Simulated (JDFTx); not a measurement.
# HfS2 (P-3m1) in JDFTx: equation of state

How stiff is HfS2 in PBEsol, and what volume does it want? The cell is scaled to several volumes.

All numbers are computed with JDFTx 1.7.0 (patched build); they aren't measurements. Logs are shortened: lines on timing, memory, paths and dates and some standing lists are left out, and cuts for length are marked. The log counts tension as positive stress, the text compression.

## (1) Starting point

Symmetry: P-3m1, No. 164, trigonal system. The conventional cell has a = 3.640 Å, b = 3.640 Å, c = 6.056 Å, α = 90.00°, β = 90.00°, γ = 120.00°. Around Hf (site symmetry -3m) lie 6 S at 2.54 Å. Around S (site symmetry 3m) lie 3 Hf at 2.54 Å.

The cell is a database's computed one.

## (2) Equation of state, PBEsol, 21.77 Å³/atom (volume scaled by 0.94)

File HfS2.in:

```
lattice \
    6.7375623849    -3.3687811925     0.0000000000 \
    0.0000000000     5.8349001848     0.0000000000 \
    0.0000000000     0.0000000000    11.2097512022
coords-type Lattice
ion Hf     0.0000000000     0.0000000000     0.0000000000 1
ion S      0.3333333333     0.6666666667     0.2360479500 1
ion S      0.6666666667     0.3333333333     0.7639520500 1

ion-species pseudo/Hf.upf
ion-species pseudo/S.upf
elec-cutoff 29 232
elec-ex-corr gga-PBEsol
kpoint-folding 8 8 5
elec-smearing Fermi 0.0018374661
elec-n-bands 18
electronic-SCF nIterations 100 energyDiffThreshold 1e-09
electronic-minimize nIterations 30 energyDiffThreshold 1e-7
forces-output-coords Cartesian

dump-name run.$VAR
dump End Ecomponents EigStats BandEigs Kpoints Forces Stress
```

Potentials or basis: PseudoDojo-SR-PBEsol-0.4.1-standard with smoothed tails.

Started as:

```sh
jdftx -c 1 -i HfS2.in -o HfS2.out
```

The program printed:

```text
*************** JDFTx 1.7.0 (patched build) ***************

Input parsed successfully to the following command list (including defaults):
[... the input with its defaults ...]

---------- Setting up symmetries ----------

Found 24 point-group symmetries of the bravais lattice
Found 12 space-group symmetries with basis
Applied RMS atom displacement 3.17612e-10 bohrs to make symmetries exact.

---------- Initializing the Grid ----------
R =
[      6.73756     -3.36878            0  ]
[            0       5.8349            0  ]
[            0            0      11.2098  ]
unit cell volume = 440.689
G =
[   0.932561   0.538414         -0  ]
[          0    1.07683          0  ]
[          0         -0   0.560511  ]
Minimum fftbox size, Smin = [  48  48  80  ]
Chosen fftbox size, S = [  48  48  80  ]

---------- Initializing tighter grid for wavefunction operations ----------
R =
[      6.73756     -3.36878            0  ]
[            0       5.8349            0  ]
[            0            0      11.2098  ]
unit cell volume = 440.689
G =
[   0.932561   0.538414         -0  ]
[          0    1.07683          0  ]
[          0         -0   0.560511  ]
Minimum fftbox size, Smin = [  36  36  56  ]
Chosen fftbox size, S = [  36  36  56  ]

---------- Exchange Correlation functional ----------
Initalized PBEsol GGA exchange.
Initalized PBEsol GGA correlation.

---------- Setting up pseudopotentials ----------
Width of ionic core gaussian charges (only for fluid interactions / plotting) set to 0

Reading pseudopotential file 'pseudo/Hf.upf':
  'Hf' pseudopotential, 'PBESOL' functional
  Generated using ONCVPSP code by D. R. Hamann
  12 valence electrons, 4 orbitals, 8 projectors, 1001 radial grid points, with lMax = 3
    5S    l: 0   occupation:  2.0   eigenvalue: -2.463722
    5P    l: 1   occupation:  6.0   eigenvalue: -1.307898
    5D    l: 2   occupation:  2.0   eigenvalue: -0.099752
    6S    l: 0   occupation:  2.0   eigenvalue: -0.188562
  Core radius for overlap checks: 2.38 bohrs.

Reading pseudopotential file 'pseudo/S.upf':
  'S' pseudopotential, 'PBESOL' functional
  Generated using ONCVPSP code by D. R. Hamann
  6 valence electrons, 2 orbitals, 6 projectors, 1001 radial grid points, with lMax = 2
    3S    l: 0   occupation:  2.0   eigenvalue: -0.631879
    3P    l: 1   occupation:  4.0   eigenvalue: -0.256451
  Core radius for overlap checks: 1.58 bohrs.

Initialized 2 species with 3 total atoms.

Folded 1 k-points by 8x8x5 to 320 k-points.

---------- Setting up k-points, bands, fillings ----------
Reduced to 40 k-points under symmetry.
Computing the number of bands and number of electrons
Calculating initial fillings.
nElectrons:  24.000000   nBands: 18   nStates: 40

----- Setting up reduced wavefunction bases (one per k-point) -----
average nbasis = 3286.584 , ideal nbasis = 3287.178

---------- Setting up ewald sum ----------
Optimum gaussian width for ewald sums = 2.527943 bohr.
Real space sum over 1521 unit cells with max indices [  6  6  4  ]
Reciprocal space sum over 2873 terms with max indices [  6  6  8  ]

---------- Allocating electronic variables ----------
Initializing wave functions:  linear combination of atomic orbitals
Hf pseudo-atom occupations:   s ( 2 2 )  p ( 6 )  d ( 2 )
S pseudo-atom occupations:   s ( 2 )  p ( 4 )
	FillingsUpdate:  mu: +0.273516258  nElectrons: 24.000000
LCAOMinimize: Iter:   0  F: -70.6045503868538447  |grad|_K:  6.059e-03  alpha:  1.000e+00
	FillingsUpdate:  mu: +0.291715153  nElectrons: 24.000000
LCAOMinimize: Iter:   1  F: -70.6474005717006577  |grad|_K:  4.732e-03  alpha:  8.787e-02  linmin: -3.990e-01  cgtest:  9.436e-01
LCAOMinimize: Encountered beta<0, resetting CG.
[... 15 lines of inner loops ...]
LCAOMinimize: Iter:   6  F: -70.7008755049720179  |grad|_K:  4.350e-06  alpha:  3.040e-01  linmin: -7.760e-04  cgtest: -3.669e-03
	FillingsUpdate:  mu: +0.304136658  nElectrons: 24.000000
LCAOMinimize: Iter:   7  F: -70.7008756039437998  |grad|_K:  2.204e-07  alpha:  7.240e-01  linmin: -2.328e-03  cgtest:  1.058e-02
LCAOMinimize: Converged (|Delta F|<1.000000e-06 for 2 iters).

-------- Electronic minimization -----------
Will mix electronic density at each iteration.
	FillingsUpdate:  mu: +0.304136658  nElectrons: 24.000000
	FillingsUpdate:  mu: +0.287496581  nElectrons: 24.000000
SCF: Cycle:  0   F: -70.730366039009809   dF: -2.949e-02   |Residual|: 1.315e-01   |deigs|: 2.489e-02
	FillingsUpdate:  mu: +0.286951796  nElectrons: 24.000000
SCF: Cycle:  1   F: -70.808303813223247   dF: -7.794e-02   |Residual|: 5.459e-02   |deigs|: 1.398e-02
	FillingsUpdate:  mu: +0.289820810  nElectrons: 24.000000
SCF: Cycle:  2   F: -70.818271833221871   dF: -9.968e-03   |Residual|: 1.780e-02   |deigs|: 4.314e-03
	FillingsUpdate:  mu: +0.291303794  nElectrons: 24.000000
SCF: Cycle:  3   F: -70.818907621957564   dF: -6.358e-04   |Residual|: 9.634e-03   |deigs|: 1.615e-03
	FillingsUpdate:  mu: +0.292593768  nElectrons: 24.000000
SCF: Cycle:  4   F: -70.818986367423918   dF: -7.875e-05   |Residual|: 1.888e-03   |deigs|: 1.423e-03
	FillingsUpdate:  mu: +0.292767620  nElectrons: 24.000000
SCF: Cycle:  5   F: -70.818995784274307   dF: -9.417e-06   |Residual|: 1.009e-03   |deigs|: 2.251e-04
	FillingsUpdate:  mu: +0.292874012  nElectrons: 24.000000
SCF: Cycle:  6   F: -70.818997274095210   dF: -1.490e-06   |Residual|: 2.333e-04   |deigs|: 1.501e-04
	FillingsUpdate:  mu: +0.292892349  nElectrons: 24.000000
SCF: Cycle:  7   F: -70.818997646097188   dF: -3.720e-07   |Residual|: 9.858e-05   |deigs|: 5.202e-05
	FillingsUpdate:  mu: +0.292883698  nElectrons: 24.000000
SCF: Cycle:  8   F: -70.818997801571996   dF: -1.555e-07   |Residual|: 3.681e-05   |deigs|: 4.579e-05
	FillingsUpdate:  mu: +0.292890351  nElectrons: 24.000000
SCF: Cycle:  9   F: -70.818997855116507   dF: -5.354e-08   |Residual|: 2.835e-05   |deigs|: 3.214e-05
	FillingsUpdate:  mu: +0.292885882  nElectrons: 24.000000
SCF: Cycle: 10   F: -70.818997882547265   dF: -2.743e-08   |Residual|: 1.275e-05   |deigs|: 3.530e-05
	FillingsUpdate:  mu: +0.292885835  nElectrons: 24.000000
SCF: Cycle: 11   F: -70.818997890912982   dF: -8.366e-09   |Residual|: 1.168e-05   |deigs|: 2.641e-05
	FillingsUpdate:  mu: +0.292885240  nElectrons: 24.000000
SCF: Cycle: 12   F: -70.818997895381202   dF: -4.468e-09   |Residual|: 4.271e-06   |deigs|: 3.973e-05
	FillingsUpdate:  mu: +0.292884813  nElectrons: 24.000000
SCF: Cycle: 13   F: -70.818997896863024   dF: -1.482e-09   |Residual|: 2.424e-06   |deigs|: 2.446e-05
	FillingsUpdate:  mu: +0.292884840  nElectrons: 24.000000
SCF: Cycle: 14   F: -70.818997897620491   dF: -7.575e-10   |Residual|: 6.752e-06   |deigs|: 2.113e-05
	FillingsUpdate:  mu: +0.292884500  nElectrons: 24.000000
SCF: Cycle: 15   F: -70.818997897930132   dF: -3.096e-10   |Residual|: 1.803e-06   |deigs|: 2.099e-05
SCF: Converged (|Delta E|<1.000000e-09 for 2 iters).

Setting wave functions to eigenvectors of Hamiltonian

# Stress tensor in Cartesian coordinates [Eh/a0^3]:
[ -0.000155984            0            0  ]
[            0 -0.000155984            0  ]
[            0            0 -0.000174729  ]

# Ionic positions in lattice coordinates:
ion Hf   0.000000000000000   0.000000000000000   0.000000000000000 1
ion S   0.333333333333333   0.666666666666667   0.236047950000000 1
ion S   0.666666666666667   0.333333333333333   0.763952050000000 1

# Forces in Cartesian coordinates:
force Hf  -0.000000000000000   0.000000000000000  -0.000000000000000 1
force S   0.000000000000000  -0.000000000000000   0.014941123629115 1
force S   0.000000000000000   0.000000000000000  -0.014941123629115 1

# Energy components:
   Eewald =      -47.5286141996729015
       EH =       18.2154484002715584
     Eloc =      -56.7388441413291673
      Enl =        5.7258221322898013
      Exc =      -20.5162653897037117
 Exc_core =        7.7704619224619407
       KE =       22.2529934395315365
-------------------------------------
     Etot =      -70.8189978361509418
       TS =        0.0000000617791856
-------------------------------------
        F =      -70.8189978979301316

IonicMinimize: Iter:   0  F: -70.818997897930132  |grad|_K:  7.043e-03
IonicMinimize: None of the convergence criteria satisfied after 0 iterations.

#--- Lowdin population analysis ---
# oxidation-state Hf +0.637
# oxidation-state S -0.250 -0.250

Dumping 'run.eigStats' ...
	eMin: -1.994919 at state 0 ( [ +0.000000 +0.000000 +0.000000 ] spin 0 )
	HOMO: +0.273071 at state 3 ( [ +0.000000 +0.125000 +0.000000 ] spin 0 )
	mu  : +0.292884
	LUMO: +0.312282 at state 20 ( [ +0.000000 +0.500000 +0.400000 ] spin 0 )
	eMax: +0.581587 at state 23 ( [ +0.125000 +0.125000 +0.400000 ] spin 0 )
	HOMO-LUMO gap: +0.039212
	Optical gap  : +0.066973 at state 9 ( [ +0.000000 +0.250000 +0.200000 ] spin 0 )
Done!
[note: mu as printed may lie anywhere between the filled and the empty levels]
```

It took 2.2 min on 1 thread of Arm Neoverse V2, shared host; peak memory 0.23 GiB.

What came out:

```yaml
Free_energy: -1927.0831 eV
Pressure: 4.8 GPa
Largest_force: 0.768 eV/Å
Band_gap_on_the_k_mesh: 1.07 eV, indirect (least direct gap 1.82 eV)
Loewdin_charges: Hf +0.64; S -0.25 e
```

Caveat: spin-orbit coupling is left out, which moves the levels of the heavy elements; an odd mesh through Γ misses points on the zone boundary, where band edges often lie; this functional lacks dispersion, which binds the layers, so the pressure and a relaxed spacing across them are unreliable.

## (3) Equation of state, PBEsol, 22.23 Å³/atom (volume scaled by 0.96)

Edit HfS2.in of step 2 so:

```diff
@@ -1,5 +1,5 @@
 lattice \
-    6.7375623849    -3.3687811925     0.0000000000 \
-    0.0000000000     5.8349001848     0.0000000000 \
-    0.0000000000     0.0000000000    11.2097512022
+    6.7850115706    -3.3925057852     0.0000000000 \
+    0.0000000000     5.8759923850     0.0000000000 \
+    0.0000000000     0.0000000000    11.2886957131
 coords-type Lattice
```

Potentials or basis: PseudoDojo-SR-PBEsol-0.4.1-standard with smoothed tails.

Started as:

```sh
jdftx -c 1 -i HfS2.in -o HfS2.out
```

Wall time 2.2 min (1 thread of Arm Neoverse V2, shared host); peak memory 0.24 GiB.

It converged, with:

```yaml
Free_energy: -1927.1142 eV
Pressure: 2.4 GPa
Largest_force: 0.478 eV/Å
Band_gap_on_the_k_mesh: 1.09 eV, indirect (least direct gap 1.84 eV)
Loewdin_charges: Hf +0.67; S -0.27 e
```

Caveat: spin-orbit coupling is left out, which moves the levels of the heavy elements; an odd mesh through Γ misses points on the zone boundary, where band edges often lie; this functional lacks dispersion, which binds the layers, so the pressure and a relaxed spacing across them are unreliable.

## (4) Equation of state, PBEsol, 22.69 Å³/atom (volume scaled by 0.98)

Edit HfS2.in of step 3 so:

```diff
@@ -1,5 +1,5 @@
 lattice \
-    6.7850115706    -3.3925057852     0.0000000000 \
-    0.0000000000     5.8759923850     0.0000000000 \
-    0.0000000000     0.0000000000    11.2886957131
+    6.8318062326    -3.4159031163     0.0000000000 \
+    0.0000000000     5.9165177511     0.0000000000 \
+    0.0000000000     0.0000000000    11.3665512472
 coords-type Lattice
```

Started as:

```sh
jdftx -c 1 -i HfS2.in -o HfS2.out
```

Run time: 2.2 min. Hardware: 1 thread of Arm Neoverse V2, shared host; peak memory 0.24 GiB.

It converged, with:

* Free energy: -1927.1258 eV
* Pressure: 0.3 GPa
* Largest force: 0.209 eV/Å
* Band gap on the k mesh: 1.12 eV, indirect (least direct gap 1.85 eV)
* Loewdin charges: Hf +0.69; S -0.28 e

Caveat: spin-orbit coupling is left out, which moves the levels of the heavy elements; an odd mesh through Γ misses points on the zone boundary, where band edges often lie; this functional lacks dispersion, which binds the layers, so the pressure and a relaxed spacing across them are unreliable.

## (5) Equation of state, PBEsol, 23.16 Å³/atom

Edit HfS2.in of step 4 so:

```diff
@@ -1,5 +1,5 @@
 lattice \
-    6.8318062326    -3.4159031163     0.0000000000 \
-    0.0000000000     5.9165177511     0.0000000000 \
-    0.0000000000     0.0000000000    11.3665512472
+    6.8779684858    -3.4389842429     0.0000000000 \
+    0.0000000000     5.9564954351     0.0000000000 \
+    0.0000000000     0.0000000000    11.4433545989
 coords-type Lattice
```

Started as:

```sh
jdftx -c 1 -i HfS2.in -o HfS2.out
```

Run time: 2.2 min. Hardware: 1 thread of Arm Neoverse V2, shared host; peak memory 0.24 GiB.

Results (log left out):

| Quantity | Value |
| --- | --- |
| Free energy | -1927.1199 eV |
| Pressure | -1.6 GPa |
| Largest force | 0.043 eV/Å |
| Band gap on the k mesh | 1.14 eV, indirect (least direct gap 1.86 eV) |
| Loewdin charges | Hf +0.72; S -0.29 e |

Caveat: spin-orbit coupling is left out, which moves the levels of the heavy elements; an odd mesh through Γ misses points on the zone boundary, where band edges often lie; this functional lacks dispersion, which binds the layers, so the pressure and a relaxed spacing across them are unreliable.

## (6) Equation of state, PBEsol, 23.62 Å³/atom (volume scaled by 1.02)

Edit HfS2.in of step 5 so:

```diff
@@ -1,5 +1,5 @@
 lattice \
-    6.8779684858    -3.4389842429     0.0000000000 \
-    0.0000000000     5.9564954351     0.0000000000 \
-    0.0000000000     0.0000000000    11.4433545989
+    6.9235192735    -3.4617596368     0.0000000000 \
+    0.0000000000     5.9959435743     0.0000000000 \
+    0.0000000000     0.0000000000    11.5191406128
 coords-type Lattice
```

Potentials or basis: PseudoDojo-SR-PBEsol-0.4.1-standard with smoothed tails.

Started as:

```sh
jdftx -c 1 -i HfS2.in -o HfS2.out
```

It took 2.3 min on 1 thread of Arm Neoverse V2, shared host; peak memory 0.25 GiB.

It converged, with:

```yaml
Free_energy: -1927.0982 eV
Pressure: -3.4 GPa
Largest_force: 0.275 eV/Å
Band_gap_on_the_k_mesh: 1.16 eV, indirect (least direct gap 1.87 eV)
Loewdin_charges: Hf +0.75; S -0.30 e
```

Caveat: spin-orbit coupling is left out, which moves the levels of the heavy elements; an odd mesh through Γ misses points on the zone boundary, where band edges often lie; this functional lacks dispersion, which binds the layers, so the pressure and a relaxed spacing across them are unreliable.

## (7) Equation of state, PBEsol, 24.08 Å³/atom (volume scaled by 1.04)

Edit HfS2.in of step 6 so:

```diff
@@ -1,5 +1,5 @@
 lattice \
-    6.9235192735    -3.4617596368     0.0000000000 \
-    0.0000000000     5.9959435743     0.0000000000 \
-    0.0000000000     0.0000000000    11.5191406128
+    6.9684784506    -3.4842392254     0.0000000000 \
+    0.0000000000     6.0348793639     0.0000000000 \
+    0.0000000000     0.0000000000    11.5939423231
 coords-type Lattice
```

Started as:

```sh
jdftx -c 1 -i HfS2.in -o HfS2.out
```

Run time: 2.4 min. Hardware: 1 thread of Arm Neoverse V2, shared host; peak memory 0.26 GiB.

It converged, with:

| Property | Result |
| --- | --- |
| Free energy | -1927.0623 eV |
| Pressure | -4.9 GPa |
| Largest force | 0.492 eV/Å |
| Band gap on the k mesh | 1.18 eV, indirect (least direct gap 1.87 eV) |
| Loewdin charges | Hf +0.77; S -0.31 e |

Caveat: spin-orbit coupling is left out, which moves the levels of the heavy elements; an odd mesh through Γ misses points on the zone boundary, where band edges often lie; this functional lacks dispersion, which binds the layers, so the pressure and a relaxed spacing across them are unreliable.

## (8) Equation of state, PBEsol, 24.55 Å³/atom (volume scaled by 1.06)

Edit HfS2.in of step 7 so:

```diff
@@ -1,5 +1,5 @@
 lattice \
-    6.9684784506    -3.4842392254     0.0000000000 \
-    0.0000000000     6.0348793639     0.0000000000 \
-    0.0000000000     0.0000000000    11.5939423231
+    7.0128648603    -3.5064324301     0.0000000000 \
+    0.0000000000     6.0733191224     0.0000000000 \
+    0.0000000000     0.0000000000    11.6677910805
 coords-type Lattice
```

Started as:

```sh
jdftx -c 1 -i HfS2.in -o HfS2.out
```

It took 2.5 min on 1 thread of Arm Neoverse V2, shared host; peak memory 0.25 GiB.

Results (log left out):

- Free energy: -1927.0134 eV
- Pressure: -6.3 GPa
- Largest force: 0.694 eV/Å
- Band gap on the k mesh: 1.19 eV, indirect (least direct gap 1.87 eV)
- Loewdin charges: Hf +0.79; S -0.33 e

Caveat: spin-orbit coupling is left out, which moves the levels of the heavy elements; an odd mesh through Γ misses points on the zone boundary, where band edges often lie; this functional lacks dispersion, which binds the layers, so the pressure and a relaxed spacing across them are unreliable.

## (9) Equation of state, PBEsol

Potentials or basis: PseudoDojo-SR-PBEsol-0.4.1-standard with smoothed tails.

No new run: the results of the series are fitted here.

What came out:

```yaml
Equilibrium_volume: 22.76 Å³/atom
Bulk_modulus_at_fixed_shape_and_positions: 98 GPa
Pressure_derivative_of_the_bulk_modulus: 4.1
```

Energy against volume, from the lowest point:
```csv
volume (Å³/atom),energy (meV/atom)
21.768,14.24
22.231,3.88
22.694,0.00
23.157,1.96
23.620,9.20
24.084,21.19
24.547,37.48
```

Caveat: the cell was scaled at fixed shape and fractional positions, which overstates the stiffness of a crystal with free parameters, most of all of layers and chains; this functional lacks dispersion, which binds the layers, so the pressure and a relaxed spacing across them are unreliable. Spin-orbit coupling is left out, which matters for the levels of Hf.
